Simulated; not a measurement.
Input and command of a calculation (plane waves; scalar-relativistic PAW potentials unless the input names others):

```yaml
crystal:
  lattice:
    - [1.7415007618, 1.0054559336, 5.8]
    - [-1.7415007618, 1.0054559336, 5.8]
    - [0.0, -2.0109118672, 5.8]
  atoms:
    - { symbol: Ni, position: [0.0, 0.0, 0.0], spin: 1.62 }
    - { symbol: Cl, position: [0.2551, 0.2551, 0.2551], spin: 0.23 }
    - { symbol: Cl, position: [0.7449, 0.7449, 0.7449], spin: 0.23 }
basis:
  ecutwfc: 420
kpoints:
  mp_grid: { grid: [9, 9, 9] }
hamiltonian:
  xc: PBE-sol
  dispersion: d3bj
scf:
  occupations: { method: gaussian, width: 0.02 }
  max_iter: 75
output:
  forces: true
  eigenvalues: true
  stress: true
magnetization:
  spin_polarized: true
```

```bash
dft run input.yaml --threads 1 --pin off --max-ram 2560MiB --backend cpu --events-out ev --progress --plain --runs-dir out
```

What will the program do with this input?

The program refuses it, because of an unknown functional (hamiltonian.xc: "pbe" → "PBE-sol"; the functional meant is spelt pbesol). With the sound run's settings it is accepted.

Abridged log:
```
Error: YAML parse error: error: line 15 column 7: hamiltonian.xc: unknown variant `PBE-sol`, expected one of `lda`, `lda-pw`, `pw92`, `pbe`, `pbesol`, `rpbe`, `revpbe`, `blyp`, `pbe0`, `revpbe0`, `b3lyp`, `b3lyp5`, `hse06`, `wpbeh`, `hiss`, `lc_wpbe`, `cam_b3lyp`, `hf`, `r2scan`, `r2scanh`, `r2scan0`, `r2scan50`
  --> <input>:15:7
   |
13 |   mp_grid: { grid: [9, 9, 9] }
14 | hamiltonian:
15 |   xc: PBE-sol
   |       ^ hamiltonian.xc: unknown variant `PBE-sol`, expected one of `lda`, `lda-pw`, `pw92`, `pbe`, `pbesol`, `rpbe`, `revpbe`, `blyp`, `pbe0`, `revpbe0`, `b3lyp`, `b3lyp5`, `hse06`, `wpbeh`, `hiss`, `lc_wpbe`, `cam_b3lyp`, `hf`, `r2scan`, `r2scanh`, `r2scan0`, `r2scan50`
16 |   dispersion: d3bj
17 | scf:
   |
```